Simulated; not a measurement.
# TaMo: varying the input

The task: vary one input for TaMo at random, run each variation, and where one fails, undo its changes one group at a time.

Program: an electronic-structure code. Level of theory: DFT PBE, scalar-relativistic, plane waves, PAW for the reference; the trials change it, as their inputs show. These are calculated values, not measurements.

4 further runs of the same task are left out: 2 that didn't finish, 2 set aside as unsound or not needed.

### Step 1. Starting point

The structure is orthorhombic, space group Cmmm (No. 65). Conventional cell: a = 3.219 Å, b = 4.659 Å, c = 4.460 Å, α = 90.00°, β = 90.00°, γ = 90.00°. Around Ta (site symmetry mmm) lie 4 Mo at 2.75 Å and 4 Ta at 2.83 Å. Mo (site symmetry mmm) has 4 Ta at 2.75 Å and 4 Mo at 2.83 Å as nearest neighbours.

Coordinates:

```
Ta Mo
1.0
     1.60971   -2.32940    0.00000
     1.60971    2.32940    0.00000
     0.00000    0.00000    4.45999
Ta Mo
1 1
Direct
  0.50000 0.50000 0.50000
  0.00000 0.00000 0.00000
```

The structure comes from the Materials Project (structure only); it is used as listed.

### Step 2. The reference input

File input.yaml:

```yaml
crystal:
  lattice:
    - [1.60970798, -2.3293974034, 0.0]
    - [1.60970798, 2.3293974034, 0.0]
    - [0.0, 0.0, 4.4599889633]
  atoms:
    - { symbol: Ta, position: [0.5, 0.5, 0.5] }
    - { symbol: Mo, position: [0.0, 0.0, 0.0] }
basis:
  ecutwfc: 420
kpoints:
  mp_grid: { grid: [6, 6, 4] }
hamiltonian:
  xc: pbe
scf:
  occupations: { method: gaussian, width: 0.1 }
output:
  forces: true
  stress: true
  eigenvalues: true
```

Its results, from an earlier run: -7444.2264 eV/atom at zero smearing, pressure 3.05 GPa, largest force 0.000 eV/Å, no gap on the mesh, in 6 SCF cycles and 2.7 s.

These settings were drawn at random to show what each does; none of the numbers is a converged property of the crystal. Energies are extrapolated to zero smearing. Many trials also carry a cap on SCF cycles, which stays when other changes are undone.

### Step 3. Trial 1

Edit input.yaml of step 2 so:

```diff
@@ -9,3 +9,3 @@
 basis:
-  ecutwfc: 420
+  ecutwfc: 410
 kpoints:
@@ -16,2 +16,3 @@
   occupations: { method: gaussian, width: 0.1 }
+  n_extra_bands: 8
 output:
```

Launch:

```console
dft run input.yaml --threads 1 --pin off --max-ram 1331MiB --backend cpu --events-out ev --progress --plain --runs-dir out
```

Log, shortened:

```text
Warning: basis.ecutwfc = 410 eV is below the records' recommended 420 eV, and the density's cutoff is lower with it unless basis.ecutrho_ratio is high enough to keep the records' density cutoff: compare with a run at a higher cutoff
Warning: RAYON_NUM_THREADS=1 ignored (pool sized by the plan → 1); use --threads N
scf.n_extra_bands = 8 over 14 filled bands (N_el = 27.0): the run solves 22 bands
[...]
Pseudopotentials: kind: paw
Pseudopotential: Ta, paw, valence charge 13, recommended cutoff 420 eV (normal), Ta.paw
Pseudopotential: Mo, paw, valence charge 14, recommended cutoff 420 eV (normal), Mo.paw
Functional definition: PBE
[...]
Crystal: 2 atoms, lattice volume = 33.447 Å³
Basis set: ecut = 410 eV, 633 PW (Γ), exchange–correlation on 40×40×60 points (8 copies of the dense FFT grid, shifted against one another)
Bands: 22, of which v1, the nominal top of the filled ones, is band 14 counted from 1 (13 counted from 0)
Symmetry: 8 space group operations
Space group: Cmmm (ITA 65), of the structure as read, at distance tolerance 3.2e-5 Å
k-points: 39 of 144
[...]
SCF iter   1: F=—  HF=-14888.458764 eV  |F-HF|=—  |Δ(HF+E_count)|=         —  Δρ=3.82e-3  dr2=7.34e-3  ethr=1.77e-3  ⟨swp⟩=5.2  Hψ=3910  notcnv=0  defer=3
[...]
SCF iter   7: F=-14888.457015 eV  HF=-14888.457015 eV  |F-HF|=3.10e-9  |Δ(HF+E_count)|=   1.58e-8  Δρ=4.72e-6  dr2=4.82e-9  ethr=3.70e-10  ⟨swp⟩=7.2  Hψ=3062  notcnv=0
[...]
SCF converged after 7 iterations
Free energy (F): -14888.457015 eV
[...]
E sigma→0 (E₀):  -14888.452239 eV
Entropy (-TS):   -0.009551 eV (-4.775 meV/atom)
Fermi energy:    19.621820 eV
[...]
--- Forces (eV/Å), atoms counted from 1 ---
  atom   1  Ta     0.00000000     0.00000000     0.00000000
  atom   2  Mo    -0.00000000     0.00000000     0.00000000
[...]
--- Stress (GPa, compression-positive) ---
        3.224528       0.000000      -0.000000
        0.000000       2.938666       0.000000
       -0.000000       0.000000       2.993310
  P = ⅓ Tr σ = 3.0522 GPa (30.522 kbar)
--- Band table (eV; the first three rows and the last of 39) ---
  k-point 0: bands = ["-47.4138", "-40.7912", "-15.2901", "-14.5952", "-14.3897", "-13.6336", "-13.5373", "-13.3575", "12.2140", "15.1608", "17.4907", "19.1548", "19.4657", "20.0780", "21.8844", "21.9037", "21.9458", "23.5100", "24.2432", "26.6798", "31.4781", "32.2839"]
[...]
```

Wall time 2.9 s (1 thread of an x86-64 CPU, shared host); peak memory 0.32 GiB.

The run converges in 7 SCF iterations on 39 irreducible k-points: energy 0.23 meV per atom above the reference, pressure 3.05 GPa, no gap on the mesh. It warns that the cutoff lies under the recommended one.

### Step 4. Trial 2

Edit input.yaml of step 2 so:

```diff
@@ -9,9 +9,10 @@
 basis:
-  ecutwfc: 420
+  ecutwfc: 500
 kpoints:
-  mp_grid: { grid: [6, 6, 4] }
+  mp_grid: { kspacing: 1.4 }
 hamiltonian:
-  xc: pbe
+  xc: r2scan
 scf:
-  occupations: { method: gaussian, width: 0.1 }
+  occupations: { method: fixed }
+  max_iter: 20
 output:
```

Launch:

```console
dft run input.yaml --threads 1 --pin off --max-ram 1331MiB --backend cpu --events-out ev --progress --plain --runs-dir out
```

Log:

```text
Error: inconsistent input (scf.occupations.method, magnetization): a σ = 0 step fill (method: fixed, or a smearing width below the step floor) cannot realise an odd electron count (27) without a locked total moment — the per-k integer fill puts the same N_el/2 bands in each spin channel; set magnetization.spin_polarized: true with magnetization.spin_locking.lock_magnetization: hard and an odd magnetization.initial_magnetization (the unpaired electron then fills one channel), or use a smearing method with a finite width, such as fermi_dirac
```

Wall time 0.53 s (1 thread, shared host); peak memory 0.09 GiB.

The program refuses the input.

### Step 5. Trial 2, with the occupations set back

Edit input.yaml of step 4 so:

```diff
@@ -15,3 +15,3 @@
 scf:
-  occupations: { method: fixed }
+  occupations: { method: gaussian, width: 0.1 }
   max_iter: 20
```

Launch:

```console
dft run input.yaml --threads 1 --pin off --max-ram 1331MiB --backend cpu --events-out ev --progress --plain --runs-dir out
```

Log, shortened:

```text
Warning: RAYON_NUM_THREADS=1 ignored (pool sized by the plan → 1); use --threads N
[...]
Pseudopotentials: kind: paw
Pseudopotential: Ta, paw, valence charge 13, recommended cutoff 500 eV (meta_gga), Ta.paw
Pseudopotential: Mo, paw, valence charge 14, recommended cutoff 500 eV (meta_gga), Mo.paw
Functional definition: r2SCAN
[...]
Crystal: 2 atoms, lattice volume = 33.447 Å³
Basis set: ecut = 500 eV, 841 PW (Γ), exchange–correlation on 96×96×144 points (64 copies of the dense FFT grid, shifted against one another)
Bands: 18, of which v1, the nominal top of the filled ones, is band 14 counted from 1 (13 counted from 0)
Symmetry: 8 space group operations
Space group: Cmmm (ITA 65), of the structure as read, at distance tolerance 3.2e-5 Å
k-points: 6 of 8
[...]
SCF iter   1: F=—  HF=-14912.590371 eV  |F-HF|=—  |Δ(HF+E_count)|=         —  Δρ=4.17e-2  dr2=8.07e-1  dr2_τ=7.82e-2  ethr=1.77e-3  ⟨swp⟩=5.0  Hψ=503  notcnv=0
[...]
SCF iter  12: F=-14912.552266 eV  HF=-14912.552266 eV  |F-HF|=3.27e-9  |Δ(HF+E_count)|=   4.82e-9  Δρ=4.37e-6  dr2=6.11e-9  dr2_τ=5.09e-10  ethr=3.70e-10  ⟨swp⟩=5.0  Hψ=350  notcnv=0
[...]
SCF converged after 12 iterations
Free energy (F): -14912.552266 eV
[...]
E sigma→0 (E₀):  -14912.540246 eV
Entropy (-TS):   -0.024040 eV (-12.020 meV/atom)
Fermi energy:    21.068331 eV
[...]
--- Forces (eV/Å), atoms counted from 1 ---
  atom   1  Ta     0.00000000     0.00000000     0.00000000
  atom   2  Mo     0.00000000    -0.00000000     0.00000000
[...]
--- Stress (GPa, compression-positive) ---
      -18.743845       0.000000      -0.000000
        0.000000     -56.127290      -0.000000
       -0.000000      -0.000000      31.720863
  P = ⅓ Tr σ = -14.3834 GPa (-143.834 kbar)
--- Band table (eV; the first three rows and the last of 6) ---
  k-point 0: bands = ["-48.8042", "-42.6179", "-16.3100", "-15.7297", "-15.5309", "-14.4267", "-14.3211", "-14.0850", "11.8119", "14.8578", "17.2433", "19.2228", "19.4261", "20.1384", "21.8551", "22.1302", "22.2141", "24.0818"]
[...]
```

It took 4 s on 1 thread of an x86-64 CPU, shared host; peak memory 0.38 GiB.

The run converges in 12 SCF iterations on 6 irreducible k-points: pressure -14.38 GPa, no gap on the mesh.

### Step 6. Trial 3

Edit input.yaml of step 2 so:

```diff
@@ -11,3 +11,3 @@
 kpoints:
-  mp_grid: { grid: [6, 6, 4] }
+  mp_grid: { grid: [4, 5, 1] }
 hamiltonian:
@@ -16,2 +16,4 @@
   occupations: { method: gaussian, width: 0.1 }
+  mixing: { algorithm: broyden, beta: 0.034, preconditioner: local_kerker }
+  max_iter: 98
 output:
@@ -20 +22,4 @@
   eigenvalues: true
+magnetization:
+  spin_polarized: true
+  initial_magnetization: 1.0
```

Launch:

```console
dft run input.yaml --threads 1 --pin off --max-ram 1331MiB --backend cpu --events-out ev --progress --plain --runs-dir out
```

Log, shortened:

```text
Warning: crystal.symmetry: narrowed to the stabiliser of the k-point mesh — unitary ops 8 → 4; excluded 4 operations that carry a point of the 4×5×1 mesh (shift [0, 0, 0]) off the mesh (the run samples exactly the mesh kpoints.mp_grid names, as under crystal.symmetry.detect: false, and [...]
Warning: RAYON_NUM_THREADS=1 ignored (pool sized by the plan → 1); use --threads N
[...]
Pseudopotentials: kind: paw
Pseudopotential: Ta, paw, valence charge 13, recommended cutoff 420 eV (normal), Ta.paw
Pseudopotential: Mo, paw, valence charge 14, recommended cutoff 420 eV (normal), Mo.paw
Functional definition: PBE
[...]
Crystal: 2 atoms, lattice volume = 33.447 Å³
Basis set: ecut = 420 eV, 641 PW (Γ), exchange–correlation on 40×40×60 points (8 copies of the dense FFT grid, shifted against one another)
Bands: 18, of which v1, the nominal top of the filled ones, is band 14 counted from 1 (13 counted from 0)
Symmetry: 4 space group operations
k-points: 11 of 20
[...]
Starting moments: Σ|m| = 1 μB on 2 of 2 sites
[...]
spin=Collinear: local-Kerker preconditioning applied to the charge; magnetization (m = ρ↑ − ρ↓) channel mixes plain (no charge-response kernel on spin).
[...]
WARN: the starting moments were not kept: the SCF closed with an absolute magnetisation of 7.1e-5 μB, where they sum to 1 μB in size (2 sites). That is at most 0.1 of that sum. Measured as dr2_m measures the in/out step, that magnetisation stands 1.0e-9 eV from none, at or under the [...]
this state was not tested for a lower state beside it, because the mixer in use, unlike msr1, does not test its closes by its own steps (another_mixer; see scf.mixing.algorithm and scf.lower_state_search)
SCF converged after 40 iterations
Magnetization: 0.0001 μB (13.5000 up, 13.5000 down)
Absolute magnetization: 0.0001 μB (∫|ρ↑−ρ↓|, with the PAW one-centre terms)
Spin contamination: 0.0000 ħ² per cell (⟨S²⟩ above its minimum at these occupations)
Per-site moments (μB) at R_I (Å): [(2.8265036490345387e-5, 1.1344901318373108), (1.807510083353078e-5, 1.1344901318373108)]
Free energy (F): -14889.066704 eV
[...]
E sigma→0 (E₀):  -14889.061106 eV
Entropy (-TS):   -0.011195 eV (-5.598 meV/atom)
Fermi energy:    19.912604 eV
[...]
--- Forces (eV/Å), atoms counted from 1 ---
  atom   1  Ta     0.00000000     0.00000000     0.00000000
  atom   2  Mo     0.00000000     0.00000000     0.00000000
[...]
--- Stress (GPa, compression-positive) ---
       29.761644      -0.620521      -0.000000
       -0.620521      -0.029380      -0.000000
       -0.000000      -0.000000     -31.213837
  P = ⅓ Tr σ = -0.4939 GPa (-4.939 kbar)
--- Band table (eV; the first three rows and the last of 22) ---
  k-point 0 ↑: bands = ["-47.3500", "-40.7265", "-15.1866", "-14.5572", "-14.3352", "-13.5133", "-13.4983", "-13.3633", "12.1969", "15.1696", "17.4910", "19.2351", "19.5080", "20.0402", "21.9456", "21.9494", "21.9616", "23.4720"]
[...]
```

Wall time 7.5 s (1 thread of an x86-64 CPU, shared host); peak memory 0.32 GiB.

The run converges in 40 SCF iterations on 11 irreducible k-points: energy 304 meV per atom below the reference, pressure -0.49 GPa, no gap on the mesh, cell moment 0.00 μB. It warns that the starting moments were lost; that the state wasn't tested for a lower one; that the mesh lowers the symmetry.

### Step 7. Trial 4

Edit input.yaml of step 2 so:

```diff
@@ -9,3 +9,3 @@
 basis:
-  ecutwfc: 420
+  ecutwfc: 0
 kpoints:
@@ -16,2 +16,4 @@
   occupations: { method: gaussian, width: 0.1 }
+  mixing: { algorithm: anderson, ndim: 12, preconditioner: kerker }
+  max_iter: 90
 output:
```

Launch:

```console
dft run input.yaml --threads 1 --pin off --max-ram 1331MiB --backend cpu --events-out ev --progress --plain --runs-dir out
```

Log:

```text
Error: invalid value for `basis.ecutwfc`: must be finite and > 0; got 0 eV
```

Wall time 0.13 s (1 thread, shared host); peak memory 0.08 GiB.

The program refuses the input.

### Step 8. Trial 4, with the wavefunction cutoff set back

Edit input.yaml of step 7 so:

```diff
@@ -9,3 +9,3 @@
 basis:
-  ecutwfc: 0
+  ecutwfc: 420
 kpoints:
```

Launch:

```console
dft run input.yaml --threads 1 --pin off --max-ram 1331MiB --backend cpu --events-out ev --progress --plain --runs-dir out
```

Log, shortened:

```text
[...]
SCF converged after 6 iterations
Stability not checked: this state was not tested for a lower state beside it, because the mixer in use, unlike msr1, does not test its closes by its own steps (another_mixer; see scf.mixing.algorithm and scf.lower_state_search)
Free energy (F): -14888.457482 eV
[...]
E sigma→0 (E₀):  -14888.452707 eV
Entropy (-TS):   -0.009550 eV (-4.775 meV/atom)
Fermi energy:    19.621762 eV
[...]
--- Forces (eV/Å), atoms counted from 1 ---
  atom   1  Ta     0.00000000     0.00000000     0.00000000
  atom   2  Mo     0.00000000    -0.00000000     0.00000000
[...]
--- Stress (GPa, compression-positive) ---
        3.221390       0.000000      -0.000000
        0.000000       2.937382       0.000000
       -0.000000       0.000000       2.991008
  P = ⅓ Tr σ = 3.0499 GPa (30.499 kbar)
--- Band table (eV; the first three rows and the last of 39) ---
  k-point 0: bands = ["-47.4139", "-40.7916", "-15.2902", "-14.5953", "-14.3898", "-13.6337", "-13.5373", "-13.3575", "12.2140", "15.1607", "17.4907", "19.1548", "19.4657", "20.0780", "21.8845", "21.9036", "21.9458", "23.5100"]
[...]
```

Run time: 2 s. Hardware: 1 thread of an x86-64 CPU, shared host; peak memory 0.32 GiB.

The run converges in 6 SCF iterations on 39 irreducible k-points: the reference's energy to 0.01 meV per atom, pressure 3.05 GPa, no gap on the mesh.

### Step 9. Trial 5

Edit input.yaml of step 2 so:

```diff
@@ -8,4 +8,4 @@
     - { symbol: Mo, position: [0.0, 0.0, 0.0] }
-basis:
-  ecutwfc: 420
+  symmetry: { time_reversal: false }
+basis: {}
 kpoints:
@@ -14,2 +14,3 @@
   xc: pbe
+  pseudopotentials: { kind: nc }
 scf:
```

Launch:

```console
dft run input.yaml --threads 1 --pin off --max-ram 1331MiB --backend cpu --events-out ev --progress --plain --runs-dir out
```

Log:

```text
Error: inconsistent input (crystal.symmetry.time_reversal, crystal.symmetry.detect): time_reversal: false is refused where crystal.symmetry.detect is not typed false — with detection left on, false cannot take time reversal from the run: detection, or the section that takes its place, decides whether it is kept; type detect: false (a key that needs symmetry detection or time reversal refuses this as the deck is read) to solve every point of the mesh, or of kpoints.list, by itself, or drop time_reversal
```

It took 0.02 s on 1 thread, shared host; peak memory 0.05 GiB.

The program refuses the input.

### Step 10. Trial 5, with the symmetry keys set back

Edit input.yaml of step 9 so:

```diff
@@ -8,3 +8,2 @@
     - { symbol: Mo, position: [0.0, 0.0, 0.0] }
-  symmetry: { time_reversal: false }
 basis: {}
```

Launch:

```console
dft run input.yaml --threads 1 --pin off --max-ram 1331MiB --backend cpu --events-out ev --progress --plain --runs-dir out
```

Log, shortened:

```text
Warning: RAYON_NUM_THREADS=1 ignored (pool sized by the plan → 1); use --threads N
[...]
Pseudopotentials: kind: nc
Pseudopotential: Ta, nc, valence charge 27, recommended cutoff 1000 eV (normal), Ta.nc.paw
Pseudopotential: Mo, nc, valence charge 14, recommended cutoff 1088.45545 eV (normal), Mo.nc.paw
Functional definition: PBE
[...]
Crystal: 2 atoms, lattice volume = 33.447 Å³
Basis set: ecut = 1088.45545 eV, 2747 PW (Γ), exchange–correlation on 64×64×96 points (8 copies of the dense FFT grid, shifted against one another)
Bands: 25, of which v1, the nominal top of the filled ones, is band 21 counted from 1 (20 counted from 0)
Symmetry: 8 space group operations
Space group: Cmmm (ITA 65), of the structure as read, at distance tolerance 3.2e-5 Å
k-points: 39 of 144
[...]
SCF iter   1: F=—  HF=-9986.301115 eV  |F-HF|=—  |Δ(HF+E_count)|=         —  Δρ=2.34e-1  dr2=5.23e1  ethr=3.10e-3  ⟨swp⟩=6.0  Hψ=4306  notcnv=0
[...]
SCF iter   9: F=-9978.987245 eV  HF=-9978.987245 eV  |F-HF|=2.73e-8  |Δ(HF+E_count)|=   4.27e-8  Δρ=6.61e-6  dr2=3.23e-8  ethr=2.44e-10  ⟨swp⟩=8.9  Hψ=5251  notcnv=0
[...]
SCF converged after 9 iterations
Free energy (F): -9978.987245 eV
[...]
E sigma→0 (E₀):  -9978.982428 eV
Entropy (-TS):   -0.009634 eV (-4.817 meV/atom)
Fermi energy:    24.115946 eV
[...]
--- Forces (eV/Å), atoms counted from 1 ---
  atom   1  Ta    -0.00000000     0.00000000     0.00000000
  atom   2  Mo     0.00000000    -0.00000000     0.00000000
[...]
--- Stress (GPa, compression-positive) ---
        3.206658       0.000000       0.000000
        0.000000       2.830531      -0.000000
        0.000000      -0.000000       3.064861
  P = ⅓ Tr σ = 3.0340 GPa (30.340 kbar)
--- Band table (eV; the first three rows and the last of 39) ---
  k-point 0: bands = ["-42.9572", "-36.2880", "-10.7936", "-10.0963", "-9.8889", "-9.1431", "-9.0522", "-8.8760", "5.2481", "5.2592", "5.2635", "5.2680", "5.2824", "5.2998", "5.3353", "16.7053", "19.6517", "21.9804", "23.6463", "23.9560", "24.5658", "26.3733", "26.4046", "26.4346", "27.9964"]
[...]
```

It took 11 s on 1 thread of an x86-64 CPU, shared host; peak memory 0.35 GiB.

The run converges in 9 SCF iterations on 39 irreducible k-points: pressure 3.03 GPa, no gap on the mesh.

### Step 11. Trial 6

Edit input.yaml of step 2 so:

```diff
@@ -9,9 +9,14 @@
 basis:
-  ecutwfc: 420
+  ecutwfc: 620
 kpoints:
-  mp_grid: { grid: [6, 6, 4] }
+  mp_grid: { kspacing: 1.3 }
 hamiltonian:
   xc: pbe
+  dispersion: d3bjatm
 scf:
   occupations: { method: gaussian, width: 0.1 }
+  mixing: { algorithm: anderson, preconditioner: ldos }
+  initial_density: { chi_scale: 0, normalization: atom }
+  eigensolver: { kind: davidson, full_accuracy: true }
+  max_iter: 100
 output:
```

Launch:

```console
dft run input.yaml --threads 1 --pin off --max-ram 1331MiB --backend cpu --events-out ev --progress --plain --runs-dir out
```

Log, shortened:

```text
[...]
SCF converged after 9 iterations
Stability not checked: this state was not tested for a lower state beside it, because the mixer in use, unlike msr1, does not test its closes by its own steps (another_mixer; see scf.mixing.algorithm and scf.lower_state_search)
Free energy (F): -14890.104099 eV
[...]
E sigma→0 (E₀):  -14890.095959 eV
Entropy (-TS):   -0.016280 eV (-8.140 meV/atom)
Fermi energy:    21.153780 eV
[...]
--- Forces (eV/Å), atoms counted from 1 ---
  atom   1  Ta     0.00000000     0.00000000     0.00000000
  atom   2  Mo    -0.00000000     0.00000000     0.00000000
[...]
--- Stress (GPa, compression-positive) ---
      -19.770864       0.000000      -0.000000
        0.000000     -59.697538      -0.000000
       -0.000000      -0.000000      28.605707
  P = ⅓ Tr σ = -16.9542 GPa (-169.542 kbar)
--- Band table (eV; the first three rows and the last of 6) ---
  k-point 0: bands = ["-46.8870", "-40.5708", "-14.9758", "-14.4179", "-14.2522", "-13.1657", "-13.0586", "-12.8685", "12.2742", "15.1876", "17.5292", "19.3757", "19.6243", "20.3128", "21.9589", "21.9871", "22.0432", "23.8083"]
[...]
```

Run time: 3.4 s. Hardware: 1 thread of an x86-64 CPU, shared host; peak memory 0.29 GiB.

The run converges in 9 SCF iterations on 6 irreducible k-points: pressure -16.95 GPa, no gap on the mesh.

### Step 12. The trials side by side

| trial | keys drawn | first outcome | set back | last run, energy against the reference (per atom) | its CPU time |
| --- | --- | --- | --- | --- | --- |
| 1 | the band count, the wavefunction cutoff | converged | none | 0.23 meV | 2.9 s |
| 2 | the SCF limits, the k-points, the occupations, the functional | refused | the occupations | n/a | 4 s |
| 3 | the k-points, the mixing, the spin settings | converged | none | -304 meV | 7.4 s |
| 4 | the wavefunction cutoff, the mixing | refused | the wavefunction cutoff | 0.00 meV | 2 s |
| 5 | the potentials, the symmetry keys | refused | the symmetry keys | n/a | 11 s |
| 6 | the dispersion correction, the wavefunction cutoff, the k-points, the mixing, the solver | converged | none | n/a | 3.3 s |

Of the 6 drawn inputs in this table 3 converged at once. Energies (at zero smearing) are compared only where functional, U, dispersion, potentials, charge, fields and number of atoms are the reference's. These settings were drawn at random to show what each does; none of the numbers is a converged property of the crystal.
